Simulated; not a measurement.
# InRh (Pm-3m): further runs, part 2 of 2

Earlier steps stand in the parts before.

## Step 4: Relaxation of cell and atoms, PBE

Contents of input.yaml:

```yaml
crystal:
  lattice:
    - [3.196, 0.0, 0.0]
    - [0.0, 3.196, 0.0]
    - [0.0, 0.0, 3.196]
  atoms:
    - { symbol: In, position: [0.5, 0.5, 0.5] }
    - { symbol: Rh, position: [0.0, 0.0, 0.0] }
hamiltonian:
  xc: pbe
  pseudopotentials: { kind: paw }
kpoints:
  mp_grid: { grid: [8, 8, 8] }
scf:
  occupations: { method: fermi_dirac, width: 0.05 }
output:
  forces: true
  stress: true
  eigenvalues: true
relax:
  f_tol: 0.01
  max_steps: 40
  cell: { stress_tol: 0.05 }
```

Potentials or basis: built-in PAW.

The run is started by

```sh
> dft run input.yaml --threads 2 --pin off --max-ram 5632MiB --backend cpu --events-out ev --progress --plain --runs-dir out
```

Log:

```text
Warning: RAYON_NUM_THREADS=2 ignored (pool sized by the plan → 2); use --threads N
Engine: dft, x86_64-unknown-linux-gnu
Pseudopotentials: kind: paw
Pseudopotential: In, paw, valence charge 13, recommended cutoff 420 eV (normal), In.paw
Pseudopotential: Rh, paw, valence charge 17, recommended cutoff 420 eV (normal), Rh.paw
Functional definition: PBE
  parameter kappa = 0.804
  parameter beta = 0.06672455060314922
  exchange = pbe_x(kappa = kappa, mu = beta*pi^2/3)
  correlation = pbe_c(beta = beta)
Crystal: 2 atoms, lattice volume = 32.645 Å³
Basis set: ecut = 420 eV, 619 PW (Γ), exchange–correlation on 48×48×48 points (8 copies of the dense FFT grid, shifted against one another)
Bands: 19, of which v1, the nominal top of the filled ones, is band 15 counted from 1 (14 counted from 0)
Symmetry: 48 space group operations
Space group: Pm-3m (ITA 221), of the structure as read, at distance tolerance 3.2e-5 Å
k-points: 35 of 512
Non-local potential: In, projectors of the file, l = 0: 2, l = 1: 2, l = 2: 2, l = 3: 2
Non-local potential: Rh, projectors of the file, l = 0: 3, l = 1: 2, l = 2: 2, l = 3: 1
PAW form: soft (Blöchl's): semilocal exchange-correlation on the pseudo side does not see the compensation charge
PAW one-centre angular grid: In, 590 points (default); XC on 64 Gauss nodes
PAW one-centre angular grid: Rh, 590 points (default); XC on 64 Gauss nodes
Initial density: superposition of atomic densities (neutral atoms: chi_scale 0, normalization atom), corrected by the library's trained network
Initial wavefunctions: pseudopotential atomic-orbital guess
Functional: x = pbe(κ = 0.804, μ = 0.2195149727645171), c = pbe(β = 0.06672455060314922)
SCF iter   1: F=—  HF=-12001.512431 eV  |F-HF|=—  |Δ(HF+E_count)|=         —  Δρ=1.44e-3  dr2=4.24e-4  ethr=1.77e-3  ⟨swp⟩=5.8  Hψ=2924  notcnv=0
preconditioner: auto → none  [metal: Δε(μ)=0.048 eV  Ē_g=13.746 eV  σ=0.050 eV  W_gap=0.24  n_scr=6 (ndim 8)  ℏωp=30.5 eV  f_vac=0.000  D(μ)=1.39/eV (n_scr^D=6)  sad-step TF]
SCF iter   2: F=—  HF=-12001.513090 eV  |F-HF|=—  |Δ(HF+E_count)|=   6.60e-4  Δρ=8.42e-4  dr2=1.83e-4  ethr=1.41e-6  ⟨swp⟩=3.0  Hψ=1622  notcnv=0
SCF iter   3: F=—  HF=-12001.513161 eV  |F-HF|=—  |Δ(HF+E_count)|=   7.04e-5  Δρ=1.82e-4  dr2=8.22e-6  ethr=6.09e-7  ⟨swp⟩=2.0  Hψ=1018  notcnv=0
SCF iter   4: F=—  HF=-12001.513150 eV  |F-HF|=—  |Δ(HF+E_count)|=   1.08e-5  Δρ=3.63e-5  dr2=1.84e-7  ethr=2.74e-8  ⟨swp⟩=2.0  Hψ=925  notcnv=0
iter 5 did not close the SCF: its close was put off for the readings that it lacked (scf_convergence_deferred on its scf_iter line)
SCF iter   5: F=-12001.513150 eV  HF=-12001.513150 eV  |F-HF|=3.50e-9  |Δ(HF+E_count)|=   1.77e-8  Δρ=1.00e-5  dr2=1.28e-8  ethr=6.12e-10  ⟨swp⟩=2.2  Hψ=1117  notcnv=0
SCF iter   6: F=-12001.513150 eV  HF=-12001.513150 eV  |F-HF|=9.09e-11  |Δ(HF+E_count)|=   5.54e-9  Δρ=1.48e-6  dr2=3.75e-10  ethr=4.27e-11  ⟨swp⟩=2.1  Hψ=2154  notcnv=0
SCF 1 converged in 6 iterations: F = -12001.513150 eV  dr2 = 3.75e-10
[... 87 lines left out ...]
SCF converged after 6 iterations
Free energy (F): -12001.537257 eV
Harris-Foulkes:  -12001.537257 eV  (|F-HF|=3.64e-12)
Internal energy: -12001.526328 eV  (E = F + TS)
E sigma→0 (E₀):  -12001.531792 eV
Entropy (-TS):   -0.010929 eV (-5.465 meV/atom)
Fermi energy:    17.376254 eV
--- Per-component energies (eV) ---
  E_band       = -95.660688
  E_kinetic    = 821.479997
  E_local      = -2688.946415  (includes V_loc(G=0)·N_el)
  E_nonlocal   = 725.271994
  E_hartree    = 1002.637765
  E_xc         = -437.760345
  E_vxc        = -378.798295  (∫ρ·V_xc dr)
  E_paw        = -7745.297821  (= ΣΔE_a)
  E_vpaw       = -579.944387  (= ΣTr[D̂ρ^β])
  E_aug_tail   = 0.000898  (compensation charges beyond the density's cutoff)
  E_ewald      = -3678.912401
  E_smearing   = -0.010929  (= −TS)
  E_closure    = -0.000000  (closes the sum)
  Σ components = -12001.537257   (vs F -12001.537257, Δ=0.00e0)
--- Forces (eV/Å), atoms counted from 1 ---
  atom   1  In     0.00000000     0.00000000    -0.00000000
  atom   2  Rh     0.00000000    -0.00000000     0.00000000
  max |Σ_I F_I| component: 6.31e-30 eV/Å
--- Stress (GPa, compression-positive) ---
        0.000493       0.000000       0.000000
        0.000000       0.000493      -0.000000
       -0.000000      -0.000000       0.000493
  P = ⅓ Tr σ = 0.0005 GPa (0.005 kbar)
--- Band table (eV; the first three rows and the last of 35) ---
  k-point 0: bands = ["-60.7258", "-28.6450", "-28.6450", "-28.6450", "2.4486", "2.4486", "2.8986", "2.8986", "2.8986", "7.2250", "14.1521", "14.1521", "16.1895", "16.1895", "16.1895", "21.8842", "21.8842", "21.8842", "27.8254"]
  k-point 1: bands = ["-60.7253", "-28.6534", "-28.6443", "-28.6443", "2.4585", "2.5057", "2.8823", "2.8823", "2.9040", "7.4838", "14.1549", "14.1755", "15.9388", "15.9388", "16.1754", "20.5109", "22.4518", "22.4518", "28.1837"]
  k-point 2: bands = ["-60.7242", "-28.6738", "-28.6429", "-28.6429", "2.4826", "2.6433", "2.8431", "2.8431", "2.9171", "8.2521", "13.9796", "14.1614", "15.4396", "15.4396", "16.1416", "18.4961", "23.9005", "23.9005", "28.0350"]
  k-point 34: bands = ["-60.7167", "-28.6913", "-28.6913", "-28.6913", "2.6114", "2.6114", "2.6114", "3.1367", "3.1367", "12.8245", "12.8245", "12.8245", "16.9209", "16.9209", "17.5090", "21.5733", "21.5733", "21.5733", "22.8445"]
--- Relaxed structure (5 steps of the walk, 4 accepted, 2 SCFs on fresh bases) ---
  F+E_penalty+E_count = -12001.53725694 eV   max|allowed force component| = 3.155e-30 eV/Å   (the final SCF, on the basis selected at the relaxed cell)
  cell:  # Å, volume = 33.9129 Å³
    - [3.2368425021106244, 4.81482486096809e-34, 3.209883240645393e-35]
    - [4.81482486096809e-34, 3.2368425021106244, -1.6049416203226965e-35]
    - [1.6049416203226964e-34, -1.6049416203226965e-35, 3.2368425021106244]
  atoms:
    - { symbol: In, position: [0.5, 0.5, 0.5] }
    - { symbol: Rh, position: [6.583230224607561e-48, 7.421744643460014e-48, 2.854517170561544e-48] }
```

It took 5.9 s on 2 threads of Intel Xeon Platinum 8259CL at 2.50GHz (Skylake/Cascade Lake), shared host; peak memory 0.39 GiB.

What came out:

| Property | Result |
| --- | --- |
| Free energy | -12001.5373 eV |
| Relaxed volume | 16.96 Å³/atom |
| Relaxed cell | a = 3.237 Å, b = 3.237 Å, c = 3.237 Å, α = 90.00°, β = 90.00°, γ = 90.00° |
| Space group after relaxing (to 0.05 Å) | Pm-3m (No. 221) |
| Energy gained by relaxing | 12.1 meV/atom |
| Ionic steps | 6 |
| Pressure after relaxing | 0.0 GPa |
| Band gap on the k mesh | none (metal or under the smearing width) |

Step by step:
```tsv
step	energy change (eV)	largest force (eV/Å)	volume (Å³)
1	0.0000	0.0000	32.65
2	-0.0230	0.0000	34.06
3	-0.0233	0.0000	33.93
4	-0.0241	0.0000	33.93
5	-0.0241	0.0000	33.91
6	-0.0241	0.0000	33.91
```

Final structure:
```
CELL_PARAMETERS angstrom
3.23684 0.00000 0.00000
0.00000 3.23684 0.00000
0.00000 0.00000 3.23684
ATOMIC_POSITIONS crystal
In 0.50000 0.50000 0.50000
Rh 0.00000 0.00000 0.00000
```

Levels at points of the mesh, in eV from the Fermi level:
| k point | band 12 | band 13 | band 14 | band 15 | band 16 | band 17 | band 18 | band 19 |
| --- | --- | --- | --- | --- | --- | --- | --- | --- |
| (0.00, 0.00, 0.00) | -3.22 | -1.19 | -1.19 | -1.19 | 4.51 | 4.51 | 4.51 | 10.45 |
| (0.00, 0.00, -0.50) | -3.21 | -2.49 | -2.49 | -1.28 | 0.02 | 9.97 | 10.40 | 10.40 |
| (0.00, -0.50, -0.50) | -2.21 | -2.21 | -1.73 | -1.73 | -0.51 | 2.69 | 3.45 | 9.72 |
| (-0.50, -0.50, -0.50) | -4.55 | -0.46 | -0.46 | 0.13 | 4.20 | 4.20 | 4.20 | 5.47 |

Caveat: the plane-wave basis is chosen anew once the cell has moved, so the energies of steps on either side of that aren't comparable. PBE usually gives volumes a little too large and moduli too small.

## Step 5: Relaxation of cell and atoms, PBEsol

input.yaml, as its differences from that of step 4:

```diff
@@ -9,3 +9,3 @@
 hamiltonian:
-  xc: pbe
+  xc: pbesol
   pseudopotentials: { kind: paw }
@@ -19,2 +19,6 @@
   eigenvalues: true
+  write_density: true
+  write_potential: true
+  elf: true
+  volumetric_format: npy
 relax:
```

Potentials or basis: built-in PAW.

The run is started by

```sh
> dft run input.yaml --threads 2 --pin off --max-ram 5632MiB --backend cpu --events-out ev --progress --plain --runs-dir out
```

Log:

```text
Warning: RAYON_NUM_THREADS=2 ignored (pool sized by the plan → 2); use --threads N
[... 4 set-up lines as earlier in the session ...]
Functional definition: PBEsol
  exchange = pbesol_x
  correlation = pbesol_c
Crystal: 2 atoms, lattice volume = 32.645 Å³
Basis set: ecut = 420 eV, 619 PW (Γ), exchange–correlation on 48×48×48 points (8 copies of the dense FFT grid, shifted against one another)
Bands: 19, of which v1, the nominal top of the filled ones, is band 15 counted from 1 (14 counted from 0)
[... 2 set-up lines as earlier in the session ...]
[... 94 lines left out ...]
       -0.000000      -0.021587      -0.000000
        0.000000      -0.000000      -0.021587
  P = ⅓ Tr σ = -0.0216 GPa (-0.216 kbar)
--- Band table (eV; the first three rows and the last of 35) ---
  k-point 0: bands = ["-59.9207", "-27.8626", "-27.8626", "-27.8626", "3.2425", "3.2425", "3.7608", "3.7608", "3.7608", "7.6435", "14.7716", "14.7716", "16.9681", "16.9681", "16.9681", "22.7626", "22.7626", "22.7626", "29.2375"]
  k-point 1: bands = ["-59.9201", "-27.8729", "-27.8619", "-27.8619", "3.2548", "3.3077", "3.7424", "3.7424", "3.7674", "7.9129", "14.7691", "14.7981", "16.6911", "16.6911", "16.9505", "21.3930", "23.3694", "23.3694", "29.5120"]
  k-point 2: bands = ["-59.9187", "-27.8978", "-27.8602", "-27.8602", "3.2847", "3.4645", "3.6985", "3.6985", "3.7833", "8.7132", "14.6030", "14.7627", "16.1451", "16.1451", "16.9078", "19.3527", "24.9040", "24.9040", "29.1058"]
  k-point 34: bands = ["-59.9092", "-27.9189", "-27.9189", "-27.9189", "3.4325", "3.4325", "3.4325", "4.0376", "4.0376", "13.3532", "13.3532", "13.3532", "17.7380", "17.7380", "18.4776", "22.4831", "22.4831", "22.4831", "23.9130"]
--- Relaxed structure (3 steps of the walk, 2 accepted, 1 SCFs on fresh bases) ---
  F+E_penalty+E_count = -11865.02945342 eV   max|allowed force component| = 7.626e-30 eV/Å   (the final SCF, on the basis selected at the relaxed cell)
  cell:  # Å, volume = 32.4303 Å³
    - [3.188967918878787, -4.81482486096809e-35, -4.81482486096809e-35]
    - [4.81482486096809e-35, 3.188967918878787, 0.0]
    - [-1.6049416203226965e-35, 0.0, 3.188967918878787]
  atoms:
    - { symbol: In, position: [0.49999999999999994, 0.49999999999999994, 0.49999999999999994] }
    - { symbol: Rh, position: [-7.650106017104937e-47, -1.1346705752982136e-47, -2.283613736449235e-48] }
```

Run time: 4 s. Hardware: 2 threads of Intel Xeon Platinum 8259CL at 2.50GHz (Skylake/Cascade Lake), shared host; peak memory 0.39 GiB.

What came out:

- Free energy: -11865.0295 eV
- Relaxed volume: 16.22 Å³/atom
- Relaxed cell: a = 3.189 Å, b = 3.189 Å, c = 3.189 Å, α = 90.00°, β = 90.00°, γ = 90.00°
- Space group after relaxing (to 0.05 Å): Pm-3m (No. 221)
- Energy gained by relaxing: 0.4 meV/atom
- Ionic steps: 3
- Pressure after relaxing: 0.0 GPa
- Band gap on the k mesh: none (metal or under the smearing width)

The path:
```tsv
step	energy change (eV)	largest force (eV/Å)	volume (Å³)
1	0.0000	0.0000	32.65
2	-0.0009	0.0000	32.43
3	-0.0008	0.0000	32.43
```

Final structure:
```
In Rh
1.0
     3.18897    0.00000    0.00000
     0.00000    3.18897    0.00000
     0.00000    0.00000    3.18897
In Rh
1 1
Cartesian
  1.5945 1.5945 1.5945
  0.0000 0.0000 0.0000
```

Levels at points of the mesh, in eV from the Fermi level:
| k point | band 12 | band 13 | band 14 | band 15 | band 16 | band 17 | band 18 | band 19 |
| --- | --- | --- | --- | --- | --- | --- | --- | --- |
| (0.00, 0.00, 0.00) | -3.44 | -1.25 | -1.25 | -1.25 | 4.55 | 4.55 | 4.55 | 11.02 |
| (0.00, 0.00, -0.50) | -3.46 | -2.67 | -2.67 | -1.37 | 0.03 | 10.13 | 10.81 | 10.81 |
| (0.00, -0.50, -0.50) | -2.41 | -2.41 | -1.82 | -1.82 | -0.54 | 2.96 | 3.63 | 9.99 |
| (-0.50, -0.50, -0.50) | -4.86 | -0.48 | -0.48 | 0.26 | 4.27 | 4.27 | 4.27 | 5.70 |

Caveat: the plane-wave basis is chosen anew once the cell has moved, so the energies of steps on either side of that aren't comparable; the PAW data sets come from PBE, with cores solved anew for the run's functional, which leaves a small shift of forces and pressure.

## Step 6: The runs side by side

```csv
level,cell,target pressure (GPa),gap on the mesh (eV),pressure (GPa),relaxed volume (Å³/atom)
PBE,relaxed to 30 GPa,30,none,30.0,-
LDA,relaxed,-,none,0.0,15.78
PBE,relaxed,-,none,0.0,16.96
PBEsol,relaxed,-,none,0.0,16.22
```

Alike in all rows: task relaxation of cell and atoms; potentials or basis built-in PAW; no spin polarisation; k mesh 8 × 8 × 8; cutoff (eV) 420; smearing fermi-dirac 0.05 eV.

Caveats: the plane-wave basis is chosen anew once the cell has moved, so the energies of steps on either side of that aren't comparable; the PAW data sets come from PBE, with cores solved anew for the run's functional, which leaves a small shift of forces and pressure (some runs).

Absolute energies hang on the potentials; compare differences alone.
